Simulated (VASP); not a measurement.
# GaCuSe2 (P4/mmm) in VASP: further runs

The runs below take GaCuSe2 through single point, with PBE0.

Program: VASP 6.6.1. These are calculated values, not measurements. Logs are shortened: lines on timing, memory, paths and dates and some standing lists are left out, and cuts for length are marked.

## 1. Starting point

It takes space group P4/mmm (No. 123, tetragonal). The conventional cell has a = 3.774 Å, b = 3.774 Å, c = 5.266 Å, α = 90.00°, β = 90.00°, γ = 90.00°. Se (site symmetry 4/mmm) is surrounded by 2 Ga at 2.63 Å and 4 Cu at 2.67 Å. Se (site symmetry 4/mmm) is surrounded by 2 Cu at 2.63 Å and 4 Ga at 2.67 Å. Ga (site symmetry 4/mmm) is surrounded by 6 Se at 2.63 to 2.67 Å. Around Cu (site symmetry 4/mmm) lie 6 Se at 2.63 to 2.67 Å.

Measurements of this composition are mostly on another form, of space group No. 122.

## 2. Single point, PBE0

POSCAR

```
GaCuSe2
1.0
    3.7744160000      0.0000000000      0.0000000000
    0.0000000000      3.7744160000      0.0000000000
    0.0000000000      0.0000000000      5.2658910000
Se Ga Cu
2 1 1
Direct
    0.5000000000      0.5000000000      0.0000000000
    0.0000000000      0.0000000000      0.5000000000
    0.5000000000      0.5000000000      0.5000000000
    0.0000000000      0.0000000000      0.0000000000
```

INCAR.step1

```
SYSTEM = GaCuSe2
ALGO     = Normal         ! electronic algorithm
EDIFF    = 1E-5           ! SCF threshold, eV
ENCUT    = 350            ! plane-wave cutoff, eV
GGA      = PE             ! functional
ISIF     = 2              ! what is computed and relaxed
ISMEAR   = 0              ! smearing method
LASPH    = .True.         ! aspherical terms in the spheres
LCHARG   = .False.        ! write CHGCAR
LREAL    = .False.        ! projectors in reciprocal space
LWAVE    = .True.         ! write WAVECAR
NBANDS   = 26             ! bands
NELM     = 100            ! most SCF steps
NKRED    = 2            
PREC     = Accurate       ! precision mode
SIGMA    = 0.01           ! smearing width, eV
```

INCAR.step2

```
SYSTEM = GaCuSe2
AEXX     = 0.25           ! exact-exchange fraction
ALGO     = Normal         ! electronic algorithm
EDIFF    = 1E-6           ! SCF threshold, eV
ENCUT    = 350            ! plane-wave cutoff, eV
GGA      = PE             ! functional
ISIF     = 2              ! what is computed and relaxed
ISMEAR   = 0              ! smearing method
ISTART   = 1            
LASPH    = .True.         ! aspherical terms in the spheres
LCHARG   = .False.        ! write CHGCAR
LHFCALC  = .True.         ! exact exchange
LREAL    = .False.        ! projectors in reciprocal space
LWAVE    = .False.        ! write WAVECAR
NBANDS   = 26             ! bands
NELM     = 100            ! most SCF steps
NKRED    = 2            
PREC     = Accurate       ! precision mode
PRECFOCK = Fast         
SIGMA    = 0.01           ! smearing width, eV
```

KPOINTS

```
k-points
0
Gamma
  6 6 4
  0 0 0
```

Potentials or basis: VASP PAW PBE potentials, release 64 (Se, Ga_d, Cu).

The run is started by

```sh
$ cat potpaw_PBE.64/Se/POTCAR potpaw_PBE.64/Ga_d/POTCAR potpaw_PBE.64/Cu/POTCAR > POTCAR
$ cp INCAR.step1 INCAR
$ mpirun -np 1 vasp_std > vasp.out
$ cp INCAR.step2 INCAR
$ mpirun -np 1 vasp_std > vasp.out
```

OUTCAR:

```text
SYSTEM = GaCuSe2
   AEXX = 0.25
   EDIFF = 1E-6
   ENCUT = 350
   GGA = PE
   ISIF = 2
   ISMEAR = 0
   ISTART = 1
   LASPH = .True.
   LHFCALC = .True.
   LREAL = .False.
   NELM = 100
   NKRED = 2
   PREC = Accurate
   PRECFOCK = Fast

 Found     30 irreducible k-points:

 Following reciprocal coordinates:
            Coordinates               Weight
  0.000000  0.000000  0.000000      1.000000
  0.166667  0.000000  0.000000      4.000000
  0.333333  0.000000  0.000000      4.000000
  0.500000  0.000000  0.000000      2.000000
  0.166667  0.166667  0.000000      4.000000
  0.333333  0.166667  0.000000      8.000000
   k-points           NKPTS =     30   k-points in BZ     NKDIM =    144   number of bands    NBANDS=     26
   number of dos      NEDOS =    301   number of ions     NIONS =      4
   total plane-waves  NPLWV =  18432
   dimension x,y,z NGX =    24 NGY =   24 NGZ =   32
   dimension x,y,z NGXF=    48 NGYF=   48 NGZF=   64
   ions per type =               2   1   1
   NGX,Y,Z   is equivalent  to a cutoff of  10.57, 10.57, 10.10 a.u.
   NGXF,Y,Z  is equivalent  to a cutoff of  21.14, 21.14, 20.21 a.u.
 SYSTEM =  GaCuSe2
   PREC   = accura    normal or accurate (medium, high low for compatibility)
   ISTART =      1    job   : 0-new  1-cont  2-samecut
   ICHARG =      0    charge: 1-file 2-atom 10-const
   ISPIN  =      1    spin polarized calculation?
   LNONCOLLINEAR =      F non collinear calculations
   LSORBIT =      F    spin-orbit coupling
   LASPH  =      T    aspherical Exc in radial PAW
   ENCUT  =  350.0 eV  25.72 Ry    5.07 a.u.   5.76  5.76  8.03*2*pi/ulx,y,z
   NELM   =    100;   NELMIN=  2; NELMDL=  0     # of ELM steps
   EDIFF  = 0.1E-05   stopping-criterion for ELM
   LREAL  =      F    real-space projection
   EDIFFG = 0.1E-04   stopping-criterion for IOM
   NSW    =      0    number of steps for IOM
   IBRION =     -1    ionic relax: 0-MD 1-quasi-New 2-CG
   NFREE  =      0    steps in history (QN), initial steepest desc. (CG)
   ISIF   =      2    stress and relaxation
   ISYM   =      3    0-nonsym 1-usesym 2-fastsym
   POTIM  = 0.5000    time-step for ionic-motion
   TEBEG  =    0.0;   TEEND  =   0.0 temperature during run
   PSTRESS=    0.0 pullay stress
   NELECT =      36.0000    total number of electrons
   NUPDOWN=      -1.0000    fix difference up-down
   EMIN   =  10.00;   EMAX   =-10.00  energy-range for DOS
   EFERMI =   0.00;   METHOD = LEGACY
   ISMEAR =     0;   SIGMA  =   0.01  broadening in eV -4-tet -1-fermi 0-gaus
   EFERMI_NEDOS =   21; number of points for ismear=-14 and -15
   IALGO  =     38    algorithm
   IMIX   =      1    mixing-type and parameters
     AMIX     =   0.40;   BMIX     =  1.00
     AMIX_MAG =   1.60;   BMIX_MAG =  1.00
  volume/ion in A,a.u.               =      18.75       126.56
  Fermi-wavevector in a.u.,A,eV,Ry     =   1.281697  2.422055 22.350915  1.642746
  Thomas-Fermi vector in A             =   2.414051
   LORBIT       =      0    0 simple, 1 ext, 2 COOP (PROOUT), +10 PAW based schemes
   GGA     = PE    functional components
   LHFCALC =     T    Hartree Fock is set to
   PRECFOCK=fast      Normal, Fast or Accurate (Low or Medium for compatibility)
   ENCUT4O =  -1.0   cutoff for four orbital integrals eV
   NKREDX  =     2    reduce k-point grid by
   NKREDY  =     2    reduce k-point grid by
   NKREDZ  =     2    reduce k-point grid by
   AEXX    =    0.2500 exact exchange contribution
   HFSCREEN=    0.0000 screening length (either q_TF or 0.3 A-1)
   HFSCREENC=   0.0000 screening length for correlation (either q_TF or 0.3 A-1)
   ENCUTFOCK=  -1.0 apply spherical cutoff to Coloumb kernel
   IVDW    =     0    specifies the selected vdW correction
   LEPSILON=     F    determine dielectric tensor
   LRPA    =     F    only Hartree local field effects (RPA)
 non-spin polarized calculation
 Gauss-broadening in eV      SIGMA  =   0.01
  energy-cutoff  :      350.00
  volume of cell :       75.02
 maximum number of plane-waves:      1136
 NGX is ok and might be reduce to    24
  NGX = 14; NGY = 14; NGZ = 20

 number of electron      36.0000030 magnetization

 Free energy of the ion-electron system (eV)
  ---------------------------------------------------
  ext. energy  EPLUGINS =         0.00000000
  ---------------------------------------------------
  free energy    TOTEN  =       -18.80225824 eV

  energy without entropy =      -18.80225824  energy(sigma->0) =      -18.80225824

 E-fermi :   4.5494     XC(G=0):  -8.3979

 val. band max:        4.4492855903   @ k =   0.3333   0.3333   0.2500
 cond. band min:       5.4150312153   @ k =   0.3333   0.0000   0.0000
 fundamental gap:      0.9657456250
 Fermi energy:         4.5494242696

 k-point     1 :       0.0000    0.0000    0.0000
  band No.  band energies     occupation
      1     -13.4702      2.00000
      2     -13.3574      2.00000
      3     -13.3393      2.00000
      4     -13.2925      2.00000
      5     -13.2925      2.00000
      6     -11.7043      2.00000
[... 18 lines left out ...]
     25      14.3980      0.00000
     26      14.6216      0.00000

 k-point     2 :       0.1667    0.0000    0.0000
  band No.  band energies     occupation
      1     -13.4561      2.00000
      2     -13.3630      2.00000
      3     -13.3336      2.00000
      4     -13.2947      2.00000
      5     -13.2908      2.00000
      6     -11.4912      2.00000
[... 18 lines left out ...]
     25      14.3902      0.00000
     26      15.3879      0.00000

 k-point     3 :       0.3333    0.0000    0.0000
  band No.  band energies     occupation
      1     -13.4280      2.00000
      2     -13.3837      2.00000
      3     -13.3215      2.00000
      4     -13.3033      2.00000
      5     -13.2915      2.00000
      6     -10.9106      2.00000
[... 18 lines left out ...]
     25      14.2136      0.00000
     26      14.8618      0.00000

 k-point     4 :       0.5000    0.0000    0.0000
  band No.  band energies     occupation
      1     -13.4180      2.00000
      2     -13.3894      2.00000
      3     -13.3144      2.00000
      4     -13.3054      2.00000
      5     -13.2895      2.00000
      6     -10.3116      2.00000
[... 18 lines left out ...]
     25      13.3934      0.00000
     26      13.5657      0.00000

 k-point     5 :       0.1667    0.1667    0.0000
  band No.  band energies     occupation
      1     -13.4423      2.00000
      2     -13.3733      2.00000
      3     -13.3260      2.00000
      4     -13.2925      2.00000
      5     -13.2916      2.00000
      6     -11.2246      2.00000
[... 18 lines left out ...]
     25      14.2670      0.00000
     26      14.4226      0.00000

 k-point     6 :       0.3333    0.1667    0.0000
  band No.  band energies     occupation
      1     -13.4307      2.00000
      2     -13.4062      2.00000
      3     -13.3150      2.00000
      4     -13.3012      2.00000
      5     -13.2930      2.00000
      6     -10.6991      2.00000
[... 18 lines left out ...]
     25      13.7822      0.00000
     26      14.8715      0.00000

 [... further k-points ...]

------------------------ aborting loop because EDIFF is reached ----------------------------------------

  FORCE on cell =-STRESS in cart. coord.  units (eV):
  Direction    XX          YY          ZZ          XY          YZ          ZX
  --------------------------------------------------------------------------------------
  -------------------------------------------------------------------------------------
  Total       -1.3841308     -1.3841308     -0.6841395      0.0000000      0.0000000     -0.0000000
  in kB      -29.5608084    -29.5608084    -14.6111311      0.0000000      0.0000000     -0.0000000
  external PRESSURE =     -24.5775827 kB  Pullay stress =       0.0000000 kB

 VOLUME and BASIS-vectors are now :
 -----------------------------------------------------------------------------
  energy-cutoff  :      350.00
  volume of cell :       75.02
      direct lattice vectors                 reciprocal lattice vectors
     3.774416000  0.000000000  0.000000000     0.264941649  0.000000000  0.000000000
     0.000000000  3.774416000  0.000000000     0.000000000  0.264941649  0.000000000
     0.000000000  0.000000000  5.265891000     0.000000000  0.000000000  0.189901386

 POSITION                                       TOTAL-FORCE (eV/Angst)
 -----------------------------------------------------------------------------------
      1.88721      1.88721      0.00000         0.000000      0.000000      0.000000
      0.00000      0.00000      2.63295         0.000000      0.000000      0.000000
      1.88721      1.88721      2.63295         0.000000      0.000000      0.000000
      0.00000      0.00000      0.00000         0.000000      0.000000      0.000000
 -----------------------------------------------------------------------------------
    total drift:                               -0.000000     -0.000001     -0.000001

  FREE ENERGIE OF THE ION-ELECTRON SYSTEM (eV)
  ---------------------------------------------------
  free  energy   TOTEN  =       -18.8022582368 eV

  energy  without entropy=      -18.8022582368  energy(sigma->0) =      -18.80225824
```

It took 8.6 min on 1 thread of Intel Xeon Platinum 8488C (Sapphire Rapids), shared host; peak memory 0.19 GiB.

These settings aren't checked as converged: the numbers below hold their error.

Results:

* Free energy: -18.8023 eV
* Pressure: -2.5 GPa
* Band gap on the k mesh: none (metal or under the smearing width)

Caveat: the cutoff is under 1.25 times the usual one of these potentials, so pressure, stress and relaxed cells hold a basis-set (Pulay) error; the PAW data sets were made with another functional, which shifts forces and pressure a little; the run has no spin polarisation.

## 3. Single point, PBE0

POSCAR is that of step 2.

INCAR.step1

```
SYSTEM = GaCuSe2
PREC = Accurate
ENCUT = 300
EDIFF = 1E-5
ISMEAR = 0
SIGMA = 0.01
LREAL = .False.
LASPH = .True.
NELM = 100
ALGO = Normal
ISIF = 2
LWAVE = .True.
LCHARG = .False.
NBANDS = 26
NKRED = 1
GGA = PE
```

INCAR.step2

```
SYSTEM = GaCuSe2
PREC = Accurate
ENCUT = 300
EDIFF = 1E-6
ISMEAR = 0
SIGMA = 0.01
LREAL = .False.
LASPH = .True.
NELM = 100
ALGO = Normal
ISIF = 2
LWAVE = .False.
LCHARG = .False.
GGA = PE
LHFCALC = .True.
AEXX = 0.25
PRECFOCK = Fast
NBANDS = 26
NKRED = 1
ISTART = 1
```

KPOINTS

```
Automatic mesh
0
Gamma
  2 2 2
  0 0 0
```

Potentials or basis: VASP PAW PBE potentials, release 64 (Se, Ga_d, Cu).

The run is started by

```sh
$ cat potpaw_PBE.64/Se/POTCAR potpaw_PBE.64/Ga_d/POTCAR potpaw_PBE.64/Cu/POTCAR > POTCAR
$ cp INCAR.step1 INCAR
$ mpirun -np 1 vasp_std > vasp.out
$ cp INCAR.step2 INCAR
$ mpirun -np 1 vasp_std > vasp.out
```

OUTCAR:

```text
SYSTEM = GaCuSe2
   PREC = Accurate
   ENCUT = 300
   EDIFF = 1E-6
   ISMEAR = 0
   LREAL = .False.
   LASPH = .True.
   NELM = 100
   ISIF = 2
   GGA = PE
   LHFCALC = .True.
   AEXX = 0.25
   PRECFOCK = Fast
   NKRED = 1
   ISTART = 1

 Found      6 irreducible k-points:

 Following reciprocal coordinates:
            Coordinates               Weight
  0.000000  0.000000  0.000000      1.000000
  0.500000  0.000000  0.000000      2.000000
  0.500000  0.500000  0.000000      1.000000
  0.000000  0.000000  0.500000      1.000000
  0.500000  0.000000  0.500000      2.000000
  0.500000  0.500000  0.500000      1.000000
   k-points           NKPTS =      6   k-points in BZ     NKDIM =      8   number of bands    NBANDS=     26
   number of dos      NEDOS =    301   number of ions     NIONS =      4
   total plane-waves  NPLWV =  17280
   dimension x,y,z NGX =    24 NGY =   24 NGZ =   30
   dimension x,y,z NGXF=    48 NGYF=   48 NGZF=   60
   ions per type =               2   1   1
   NGX,Y,Z   is equivalent  to a cutoff of  10.57, 10.57,  9.47 a.u.
   NGXF,Y,Z  is equivalent  to a cutoff of  21.14, 21.14, 18.94 a.u.
 SYSTEM =  GaCuSe2
   PREC   = accura    normal or accurate (medium, high low for compatibility)
   ISTART =      1    job   : 0-new  1-cont  2-samecut
   ICHARG =      0    charge: 1-file 2-atom 10-const
[... 67 lines left out ...]
 cond. band min:       6.2998095065   @ k =   0.5000   0.0000   0.5000
 fundamental gap:      1.3179161810
 Fermi energy:         5.1157869216

 k-point     1 :       0.0000    0.0000    0.0000
  band No.  band energies     occupation
      1     -13.7836      2.00000
      2     -13.6989      2.00000
      3     -13.6768      2.00000
      4     -13.6247      2.00000
      5     -13.6247      2.00000
      6     -11.6229      2.00000
[... 163 lines left out ...]
     25      13.9861      0.00000
     26      13.9861      0.00000

------------------------ aborting loop because EDIFF is reached ----------------------------------------

  FORCE on cell =-STRESS in cart. coord.  units (eV):
  Direction    XX          YY          ZZ          XY          YZ          ZX
  --------------------------------------------------------------------------------------
  -------------------------------------------------------------------------------------
  Total        4.1715456      4.1715456     -7.0189023      0.0000000      0.0000000      0.0000000
  in kB       89.0914823     89.0914823   -149.9023315      0.0000000      0.0000000      0.0000000
  external PRESSURE =       9.4268777 kB  Pullay stress =       0.0000000 kB

 VOLUME and BASIS-vectors are now :
 -----------------------------------------------------------------------------
  energy-cutoff  :      300.00
  volume of cell :       75.02
      direct lattice vectors                 reciprocal lattice vectors
     3.774416000  0.000000000  0.000000000     0.264941649  0.000000000  0.000000000
     0.000000000  3.774416000  0.000000000     0.000000000  0.264941649  0.000000000
     0.000000000  0.000000000  5.265891000     0.000000000  0.000000000  0.189901386

 POSITION                                       TOTAL-FORCE (eV/Angst)
 -----------------------------------------------------------------------------------
      1.88721      1.88721      0.00000         0.000000      0.000000      0.000000
      0.00000      0.00000      2.63295         0.000000      0.000000      0.000000
      1.88721      1.88721      2.63295         0.000000      0.000000      0.000000
      0.00000      0.00000      0.00000         0.000000      0.000000      0.000000
 -----------------------------------------------------------------------------------
    total drift:                               -0.000003     -0.000005     -0.000005

  FREE ENERGIE OF THE ION-ELECTRON SYSTEM (eV)
  ---------------------------------------------------
  free  energy   TOTEN  =       -18.2124085053 eV

  energy  without entropy=      -18.2124085053  energy(sigma->0) =      -18.21240851
```

OSZICAR.step1:

```text
N       E                     dE             d eps       ncg     rms          rms(c)
DAV:   1     0.217636685017E+03    0.21764E+03   -0.11769E+04   320   0.133E+03
DAV:   2     0.965007327847E+01   -0.20799E+03   -0.19724E+03   312   0.321E+02
DAV:   3    -0.144171191908E+02   -0.24067E+02   -0.23080E+02   394   0.105E+02
[... 12 lines left out ...]
DAV:  16    -0.136997306125E+02    0.19773E-03   -0.78390E-04   384   0.466E-01    0.317E-01
DAV:  17    -0.136993342834E+02    0.39633E-03   -0.10853E-04   360   0.110E-01    0.208E-01
DAV:  18    -0.136991250937E+02    0.20919E-03   -0.26093E-05   334   0.828E-02    0.103E-01
DAV:  19    -0.136991006057E+02    0.24488E-04   -0.11103E-05   184   0.465E-02    0.346E-02
DAV:  20    -0.136991072647E+02   -0.66591E-05   -0.55254E-06   180   0.201E-02
   1 F= -.13699107E+02 E0= -.13698442E+02  d E =-.133024E-02
```

It took 52 s on 1 thread of Intel Xeon Platinum 8488C (Sapphire Rapids), shared host; peak memory 0.14 GiB.

The run converged, but some of its settings lie outside the range that counts as converged, so its numbers aren't taken as properties of the crystal.

What came out:

```yaml
Free_energy: -18.2124 eV
Band_gap_on_the_k_mesh: none (metal or under the smearing width)
```

Caveat: the k mesh is coarse (spacing up to 0.83 Å⁻¹), so the values aren't converged, least of all with exact exchange; the cutoff is under 1.25 times the usual one of these potentials, so pressure, stress and relaxed cells hold a basis-set (Pulay) error; the PAW data sets were made with another functional, which shifts forces and pressure a little; the run has no spin polarisation.

(Part 1 of 2 ends here.)
